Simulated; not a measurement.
Al4C3: gradients before and after relaxing the atoms

Start: a structure deposited in the COD, atoms as given.

Space group R-3m:H (No. 166); a = 3.3290, c = 24.9800 Å, γ = 120.00°.

```csv
site,Wyckoff,site symmetry,x,y,z
Al1,6c,3m,0.0000,0.0000,0.1280
Al3,6c,3m,0.0000,0.0000,0.2930
C5,6c,3m,0.0000,0.0000,0.2170
C7,3a,-3m,0.0000,0.0000,0.0000
```

One atom of each set is listed; the run and its k-mesh use a cell of 7 atoms with edges of 8.55, 8.55, 8.55 Å.

Level of theory: DFT, PBE, plane waves and PAW, scalar-relativistic, 420 eV cutoff, Γ-centred 11×11×11 k-points, Fermi–Dirac smearing 0.01 eV.

The largest force at the start is 0.59 eV/Å. Relaxing the ions at fixed cell moves them by 0.047 Å at most (atom 2, Al) and 0.026 Å rms.

| site | moved (Å) | first shell before | first shell after | V_zz before (10²¹ V/m²) | η before |
| --- | --- | --- | --- | --- | --- |
| Al1 | 0.047 | 4 C at 1.94–2.22 Å | 4 C at 1.95–2.17 Å | 5.39 | 0.00 |
| Al3 | 0.013 | 4 C at 1.90–2.17 Å | 4 C at 1.92–2.16 Å | -4.16 | 0.00 |
| C5 | 0.005 | 5 Al at 1.90–2.22 Å | 5 Al at 1.92–2.17 Å | 1.04 | 0.00 |
| C7 | 0.000 | 6 Al at 2.17 Å | 6 Al at 2.16 Å | -0.47 | 0.00 |

Task: What are V_zz and η after the relaxation?

Result: 

```tsv
site	V_zz after	η after	change of V_zz
Al1	4.74	0.00	-0.65
Al3	-3.96	0.00	+0.20
C5	1.10	0.00	+0.06
C7	-0.65	0.00	-0.18
```

The largest change of V_zz is on Al1, from 5.39 to 4.74. In per cent, |V_zz| changes by -12 to -5 on Al, +5 on C (all sites that start above 0.5).

Cost: of two timed runs behind this (inputs of 7 atoms), the shorter took 14 s of wall time and the longer 36 s, on one thread of Arm Neoverse V2. Launch command: `dft run input.yaml --threads 1 --pin off --max-ram 3072MiB --backend cpu --events-out ev --progress --plain --runs-dir out`. The hosts were shared, so the times are rough. The program was a development build.
